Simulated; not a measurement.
# TiSeS (P3m1): convergence with ecutfock ratio

Aim: find how far ecutfock ratio must go before the results for TiSeS settle, at PBE0. This setting moves, with any that are tied to it; all else stays.

Everything below comes from runs of the program. Logs are shortened: lines on timing, memory, paths and dates and some standing lists are left out, and cuts for length are marked.

### 1 Starting point

The structure is trigonal, space group P3m1 (No. 156). Conventional cell: a = 3.488 Å, b = 3.488 Å, c = 6.182 Å, α = 90.00°, β = 90.00°, γ = 120.00°. Se (site symmetry 3m) is surrounded by 3 Ti at 2.57 Å. Ti (site symmetry 3m) has 3 S at 2.41 Å and 3 Se at 2.57 Å as nearest neighbours. S (site symmetry 3m) is surrounded by 3 Ti at 2.41 Å.

The cell comes from a database or a generator and needn't be the stable form of this composition.

### 2 With ecutfock ratio 1

input.yaml reads:

```yaml
crystal:
  lattice:
    - [3.4882679803, 0.0, 0.0]
    - [-1.7441339901, 3.0209286861, 0.0]
    - [0.0, 0.0, 6.18189375]
  atoms:
    - { symbol: Se, position: [0.6666666667, 0.3333333333, 0.24321068] }
    - { symbol: Ti, position: [0.3333333333, 0.6666666667, 0.9859768] }
    - { symbol: S, position: [0.0, 0.0, 0.77081351] }
hamiltonian:
  xc: pbe0
  pseudopotentials: { kind: paw }
kpoints:
  mp_grid: { grid: [5, 5, 3] }
scf:
  occupations: { method: gaussian, width: 0.05 }
  exx: { ecutfock_ratio: 1 }
output:
  forces: true
  stress: true
  eigenvalues: true
```

Potentials or basis: built-in PAW.

Started as:

```
$ dft run input.yaml --threads 2 --pin off --max-ram 5632MiB --backend cpu --events-out ev --progress --plain --runs-dir out
```

Standard output:

```text
Warning: output.stress: scf.convergence.dr2_threshold = 1e-7 eV (the SCF's general default) is looser than the 3e-10 eV advised for a printed stress (1e-10 eV for each atom of the cell: 3). What an SCF threshold leaves in a stress goes as its square root, and in the free energy as the threshold itself, and one threshold admits the most on a small cell: of the crystals measured, under no hybrid functional and no lock of the moments, on runs that ended without the residual-converged pass, on stresses that held no estimate of that error, the worst erred by over 100 MPa in a component at 1e-7 eV an atom and by under 5 at 1e-10. Set scf.convergence.dr2_threshold to 3e-10 eV or tighter. The threshold is an SCF's pass mark: one that does not reach it within its budget of iterations ends unconverged, or closes short of it on a stop that the run arms, and scf.convergence.dr2_threshold's page says what that costs each kind of run
Warning: output.stress: scf.exx.energy_threshold = 1e-6 eV is looser than the 3e-8 eV advised for a stress under a hybrid functional (1e-8 eV for each atom of the cell: 3). Every SCF of the exchange loop can meet its threshold on dr2 while the loop round them stops early: no threshold on dr2 bounds what that leaves in the stress. Set scf.exx.energy_threshold to 3e-8 eV or tighter. The threshold is the loop's pass mark: a loop that does not reach it within its budget of cycles ends unconverged, and scf.exx.energy_threshold's page has the law
settings of this run that can trade accuracy for cost: scf.exx.ecutfock_ratio: 1 (norm-conserving) | under the files' recommended ratio and basis.ecutrho_ratio (paw). Do not mix this run's numbers with those of runs without the same settings; the input reference describes each key
Warning: RAYON_NUM_THREADS=2 ignored (pool sized by the plan → 2); use --threads N
Engine: dft, aarch64-unknown-linux-gnu
Pseudopotentials: kind: paw
Pseudopotential: Se, paw, valence charge 16, recommended cutoff 420 eV (normal), Se.paw
Pseudopotential: Ti, paw, valence charge 12, recommended cutoff 420 eV (normal), Ti.paw
Pseudopotential: S, paw, valence charge 6, recommended cutoff 420 eV (normal), S.paw
Functional definition: PBE0
  parameter a = 0.25
  parameter kappa = 0.804
  parameter beta = 0.06672455060314922
  exchange = (1 - a)*pbe_x(kappa = kappa, mu = beta*pi^2/3) + a*exact_x
  correlation = pbe_c(beta = beta)
Crystal: 3 atoms, lattice volume = 65.144 Å³
Basis set: ecut = 420 eV, 1287 PW (Γ), exchange–correlation on 48×48×90 points (8 copies of the dense FFT grid, shifted against one another)
Bands: 21, of which v1, the nominal top of the filled ones, is band 17 counted from 1 (16 counted from 0)
Symmetry: 6 space group operations
Space group: P3m1 (ITA 156), of the structure as read, at distance tolerance 4.0e-5 Å
k-points: 12 of 75 (time reversal used)
Non-local potential: Se, projectors of the file, l = 0: 2, l = 1: 2, l = 2: 3, l = 3: 1
Non-local potential: Ti, projectors of the file, l = 0: 3, l = 1: 2, l = 2: 3, l = 3: 1
Non-local potential: S, projectors of the file, l = 0: 2, l = 1: 2, l = 2: 2
PAW form: soft (Blöchl's): semilocal exchange-correlation on the pseudo side does not see the compensation charge
PAW frozen core: Se, regenerated for the run's functional, and the local potential with it (the file was generated under x = pbe(κ = 0.804, μ = 0.2195149727645171), c = pbe(β = 0.06672455060314922))
PAW frozen core: Ti, regenerated for the run's functional, and the local potential with it (the file was generated under x = pbe(κ = 0.804, μ = 0.2195149727645171), c = pbe(β = 0.06672455060314922))
PAW frozen core: S, regenerated for the run's functional, and the local potential with it (the file was generated under x = pbe(κ = 0.804, μ = 0.2195149727645171), c = pbe(β = 0.06672455060314922))
PAW one-centre angular grid: Se, 590 points (default); XC on 64 Gauss nodes
[... 84 lines left out ...]
Frozen-core exchange: fock
SCF iter   1: F=—  HF=-8876.401816 eV  |F-HF|=—  |Δ(HF+E_count)|=         —  Δρ=2.35e-6  dr2=3.80e-9  ethr=3.47e-9  ⟨swp⟩=5.9  Hψ=594  notcnv=0
preconditioner: auto → none  [insulator: Δε(μ)=0.970 eV  Ē_g=9.011 eV  σ=0.050 eV  W_gap=1.00  n_scr=22 (ndim 8)  ℏωp=18.4 eV  f_vac=0.065  D(μ)=0.00/eV (n_scr^D=0)]
SCF iter   2: F=—  HF=-8876.401816 eV  |F-HF|=—  |Δ(HF+E_count)|=   4.67e-9  Δρ=1.58e-6  dr2=2.72e-9  ethr=1.01e-11  ⟨swp⟩=4.3  Hψ=758  notcnv=0  defer=1
SCF iter   3: F=-8876.401816 eV  HF=-8876.401816 eV  |F-HF|=8.00e-11  |Δ(HF+E_count)|=  1.16e-10  Δρ=8.94e-7  dr2=2.53e-10  ethr=7.41e-12  ⟨swp⟩=3.8  Hψ=536  notcnv=0  defer=2
SCF 6 converged in 3 iterations: F = -8876.401816 eV  dr2 = 2.53e-10
  Residual-converged pass: ⟨swp⟩=3.7  Hψ=667  notcnv=0  max |occ|·‖R‖ = 2.6e-7 eV (tolerance 2.7e-7 eV)  dr2=2.65e-10  dr2_onsite=3.41e-11  max |Δocc| = 2.2e-51
hybrid outer 5: dexx = +4.833e-9 eV, tail = 1.05e-9 eV, Δε = 1.02e-4 eV (about 2.19e-5 eV left of the loop's levels), ΔF = 4.57e-4 eV/Å (tail 2.09e-4)
hybrid SCF converged: 5 outer / 40 inner (+10 warm-up), last move |dexx| = 4.83e-9 eV, tail = 1.05e-9 eV
Stability not checked: this state was not tested for a lower state beside it, because the functional holds exact exchange (a hybrid, or Hartree-Fock), whose exchange loop this test does not read (fock_operator; see scf.lower_state_search)
Free energy (F): -8876.401816 eV
Frozen-core exchange: fock
Harris-Foulkes:  -8876.401816 eV  (|F-HF|=8.00e-11)
Internal energy: -8876.401816 eV  (E = F + TS)
E sigma→0 (E₀):  -8876.401816 eV
Fermi energy:    8.134542 eV
--- Per-component energies (eV) ---
  E_band       = -706.323201
  E_kinetic    = 495.708590
  E_local      = -4268.030108  (includes V_loc(G=0)·N_el)
  E_nonlocal   = -564.948345
  E_hartree    = 1993.654602
  E_xc         = -231.368818
  E_vxc        = -239.002112  (∫ρ·V_xc dr)
  E_exx        = -133.149601  (= α·E_x^exact, valence–valence)
  E_paw        = -3492.181005  (= ΣΔE_a)
  E_vpaw       = 148.939361  (= ΣTr[D̂ρ^β])
  E_aug_tail   = -0.000486  (compensation charges beyond the density's cutoff)
  E_ewald      = -2674.736048
  E_core_change = -1.350597  (= ΣΔE_core)
  E_smearing   = -0.000000  (= −TS)
  E_closure    = -0.000000  (closes the sum)
  Σ components = -8876.401816   (vs F -8876.401816, Δ=0.00e0)
--- Forces (eV/Å), atoms counted from 1 ---
  atom   1  Se    -0.00000000    -0.00000000    -0.30576682
  atom   2  Ti    -0.00000000    -0.00000000     0.15157089
  atom   3  S      0.00000000    -0.00000000     0.15417064
  max |Σ_I F_I| component: 2.53e-5 eV/Å
--- Stress (GPa, compression-positive) ---
       -0.116452       0.000000       0.000000
        0.000000      -0.116452      -0.000000
        0.000000      -0.000000      -1.028958
  P = ⅓ Tr σ = -0.4206 GPa (-4.206 kbar)
--- Band table (eV; the first three rows and the last of 12) ---
  k-point 0: bands = ["-55.5211", "-43.6157", "-43.6157", "-43.6013", "-43.6013", "-43.5937", "-30.0931", "-30.0484", "-30.0484", "-8.0897", "-6.5391", "1.4264", "3.9039", "3.9039", "6.7254", "7.6508", "7.6508", "8.9934", "8.9934", "9.6781", "12.1961"]
  k-point 1: bands = ["-55.5211", "-43.6157", "-43.6157", "-43.6013", "-43.6013", "-43.5937", "-30.0931", "-30.0484", "-30.0484", "-7.9481", "-6.7753", "2.1785", "3.9179", "3.9179", "5.2811", "7.5756", "7.5756", "8.9899", "8.9899", "10.0656", "12.3362"]
  k-point 2: bands = ["-55.5176", "-43.6156", "-43.6149", "-43.6015", "-43.6014", "-43.5933", "-30.0905", "-30.0857", "-30.0585", "-7.6241", "-6.3984", "2.0184", "3.1148", "4.0022", "4.8732", "6.4207", "6.6252", "9.0975", "10.0662", "10.1784", "11.5894"]
  k-point 11: bands = ["-55.5103", "-43.6149", "-43.6138", "-43.6019", "-43.6015", "-43.5924", "-30.1549", "-30.1031", "-30.0704", "-6.4332", "-5.9706", "1.7068", "2.4289", "3.4625", "4.0228", "4.5572", "4.9417", "9.4768", "10.2765", "10.4512", "11.4784"]
settings of this run that can trade accuracy for cost: scf.exx.ecutfock_ratio: 1 (norm-conserving) | under the files' recommended ratio and basis.ecutrho_ratio (paw). Do not mix this run's numbers with those of runs without the same settings; the input reference describes each key
```

It took 30 s on 2 threads of Arm Neoverse V2, shared host; peak memory 0.96 GiB.

Results:

```
Free energy            : -8876.4018 eV
Pressure               : -0.4 GPa
Largest force          : 0.306 eV/Å
Band gap on the k mesh : 0.97 eV, indirect (least direct gap 1.34 eV)
```

### 3 With ecutfock ratio 2

Edit input.yaml of step 2 so:

```diff
@@ -16,3 +16,3 @@
   occupations: { method: gaussian, width: 0.05 }
-  exx: { ecutfock_ratio: 1 }
+  exx: { ecutfock_ratio: 2 }
 output:
```

Potentials or basis: built-in PAW.

Started as:

```
$ dft run input.yaml --threads 2 --pin off --max-ram 5632MiB --backend cpu --events-out ev --progress --plain --runs-dir out
```

Run time: 33 s. Hardware: 2 threads of Arm Neoverse V2, shared host; peak memory 1.1 GiB.

Results:

```yaml
Free_energy: -8876.4156 eV
Pressure: -0.4 GPa
Largest_force: 0.306 eV/Å
Band_gap_on_the_k_mesh: 0.97 eV, indirect (least direct gap 1.34 eV)
```

### 4 With ecutfock ratio 3

Edit input.yaml of step 3 so:

```diff
@@ -16,3 +16,3 @@
   occupations: { method: gaussian, width: 0.05 }
-  exx: { ecutfock_ratio: 2 }
+  exx: { ecutfock_ratio: 3 }
 output:
```

Started as:

```
$ dft run input.yaml --threads 2 --pin off --max-ram 5632MiB --backend cpu --events-out ev --progress --plain --runs-dir out
```

Wall time 36 s (2 threads of Arm Neoverse V2, shared host); peak memory 1.2 GiB.

Results (log left out):

```
Free energy            : -8876.4156 eV
Pressure               : -0.4 GPa
Largest force          : 0.306 eV/Å
Band gap on the k mesh : 0.97 eV, indirect (least direct gap 1.34 eV)
```

### 5 With ecutfock ratio 4

Edit input.yaml of step 4 so:

```diff
@@ -16,3 +16,3 @@
   occupations: { method: gaussian, width: 0.05 }
-  exx: { ecutfock_ratio: 3 }
+  exx: { ecutfock_ratio: 4 }
 output:
```

Started as:

```
$ dft run input.yaml --threads 2 --pin off --max-ram 5632MiB --backend cpu --events-out ev --progress --plain --runs-dir out
```

It took 35 s on 2 threads of Arm Neoverse V2, shared host; peak memory 1.2 GiB.

The run converged. Its results:

| Quantity | Value |
| --- | --- |
| Free energy | -8876.4156 eV |
| Pressure | -0.4 GPa |
| Largest force | 0.306 eV/Å |
| Band gap on the k mesh | 0.97 eV, indirect (least direct gap 1.34 eV) |

### 6 Summary

```
ecutfock ratio  energy less the tightest run, at zero smearing (meV/atom)  SCF cycles  CPU time (s)  peak memory (GiB)
             1                                                       4.59          50            57               0.96
             2                                                      -0.01          48            63                1.1
             3                                                       0.00          49            69                1.2
             4                                                       0.00          49            68                1.2
```

Against the tightest run, the energy stays within 1 meV/atom from 2 on. The tightest run that finished is the yardstick and may itself not be fully converged.

Caveats: odd divisions of the mesh miss points on the zone boundary, where band edges often lie, so the gap on the mesh can be too wide; this functional lacks dispersion, which binds the layers, so the pressure and a relaxed spacing across them are unreliable; the PAW data sets come from PBE, with cores solved anew for the run's functional, which leaves a small shift of forces and pressure; the thresholds are loose for stress.
